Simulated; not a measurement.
# GePt3: tests of the settings

One table from this session's results is given with a row withheld; the runs are named, their logs left out.

Computed with an electronic-structure code (DFT PBE, scalar-relativistic, plane waves, PAW, unless a step's input says otherwise).

1 further run of the same task is left out (it didn't finish). Runs told in other sessions of the task aren't counted.

### Starting point

It takes space group C2/m (No. 12, monoclinic). Conventional cell: a = 7.830 Å, b = 7.825 Å, c = 5.588 Å, α = 90.00°, β = 134.36°, γ = 90.00°. Ge (site symmetry m) is surrounded by 8 Pt at 2.49 to 2.78 Å. Pt (site symmetry 2) is surrounded by 4 Ge at 2.76 to 2.78 Å and 8 Pt at 2.83 to 2.84 Å. Around Pt (site symmetry m) lie 2 Ge at 2.49 to 2.50 Å and 8 Pt at 2.83 to 2.84 Å. Pt (site symmetry 2) has 2 Ge at 2.50 Å and 8 Pt at 2.83 to 2.84 Å in its first shell of neighbours.

Cell or atoms stand a little off a more symmetric structure (I4/mcm at a tolerance of 0.3 Å), so results at this geometry aren't those of that ideal crystal.

Structure file:

```xyz
8
Lattice="3.9151 -3.9124 0.0000 3.9151 3.9124 0.0000 -3.9071 0.0000 3.9954" Properties=species:S:1:pos:R:3 pbc="T T T"
Ge    0.0136    0.0000    1.9982
Ge    3.9095    0.0000    1.9972
Pt    1.9616    1.9499    1.9977
Pt    1.9616   -1.9499    1.9977
Pt    5.4159    0.0000    0.0091
Pt   -1.4928    0.0000    3.9864
Pt    3.9151   -2.4134    0.0000
Pt    3.9151    2.4134    0.0000
```

Source of the structure: the Materials Project (structure only). It is taken as it stands there.

The first run:

Input file input.yaml:

```yaml
crystal:
  lattice:
    - [3.9151027335, -3.9123824958, 0.0]
    - [3.9151027335, 3.9123824958, 0.0]
    - [-3.9070935494, 0.0, 3.9954103287]
  atoms:
    - { symbol: Ge, position: [0.25128952, 0.25128952, 0.50011858] }
    - { symbol: Ge, position: [0.74871048, 0.74871048, 0.49988142] }
    - { symbol: Pt, position: [0.25079966, 0.74920034, 0.5] }
    - { symbol: Pt, position: [0.74920034, 0.25079966, 0.5] }
    - { symbol: Pt, position: [0.69280135, 0.69280135, 0.0022675] }
    - { symbol: Pt, position: [0.30719865, 0.30719865, 0.9977325] }
    - { symbol: Pt, position: [0.8084247, 0.1915753, 0.0] }
    - { symbol: Pt, position: [0.1915753, 0.8084247, 0.0] }
basis:
  ecutwfc: 420
kpoints:
  mp_grid: { grid: [4, 4, 4] }
hamiltonian:
  xc: pbe
scf:
  occupations: { method: gaussian, width: 0.1 }
output:
  forces: true
  stress: true
  eigenvalues: true
```

On the command line:

```bash
> dft run input.yaml --threads 2 --pin off --max-ram 5120MiB --backend cpu --events-out ev --progress --plain --runs-dir out
```

Among the steps run: Quick check of gap, pressure and forces; The base run, for reference; Plane-wave cutoff: 150 eV; Plane-wave cutoff set to 200 eV; Plane-wave cutoff set to 250 eV; Plane-wave cutoff: 300 eV; Plane-wave cutoff set to 350 eV; Plane-wave cutoff set to 380 eV; Plane-wave cutoff set to 460 eV; Plane-wave cutoff set to 520 eV; Plane-wave cutoff set to 600 eV; Plane-wave cutoff set to 700 eV; Plane-wave cutoff: 850 eV.

One table of the session follows, with a row left open; its other results are not shown here.

It belongs to the step «The sweep of the plane-wave cutoff side by side». 

| cutoff (eV) | ΔE (meV/atom) | pressure (GPa) | largest change of a force component (eV/Å) |
| --- | --- | --- | --- |
| 150 | 51210 | -57.83 | 3.167 |
| 200 | 10037 | 6.39 | 0.493 |
| 250 | 1410 | 9.03 | 0.149 |
| 300 | 139 | 4.87 | 0.023 |
| 350 | 9.36 | 5.23 | 0.005 |
| 380 | 3.18 | 5.24 | 0.001 |
| 420 | 1.99 | 5.23 | 0.001 |
| 460 | 1.01 | 5.22 | 0.000 |
| 520 | ? | ? | ? |
| 600 | 0.13 | 5.21 | 0.000 |
| 700 | 0.08 | 5.21 | 0.000 |
| 850 | 0.00 | 5.21 | 0.000 |

**Question.** Estimate the row for cutoff (eV) = 520.

Worked estimate for «ΔE (meV/atom)». A straight line through the neighbours (460, 1.01) and (600, 0.13) gives 1.01 + (0.13 − 1.01) × (520 − 460) / (600 − 460) = 0.63; a parabola fitted to 4 rows on both sides gives 0.51.

As computed: ΔE (meV/atom): 0.27; pressure (GPa): 5.21; largest change of a force component (eV/Å): 0.000. In «ΔE (meV/atom)» the line misses by +0.36 and the parabola by +0.24.

Limits of these values: The settings are coarse, so take the values as rough. Warnings in the runs' records: cutoff below recommended.

Timing: 13 of the runs behind this (PBE single point; inputs of 8 atoms) took 13 s to 4.7 min of wall time each (median 77 s), on 2 threads of Intel Xeon at 2.5 GHz (Skylake/Cascade Lake). The hosts were shared, so the times are rough. The program was a development build.
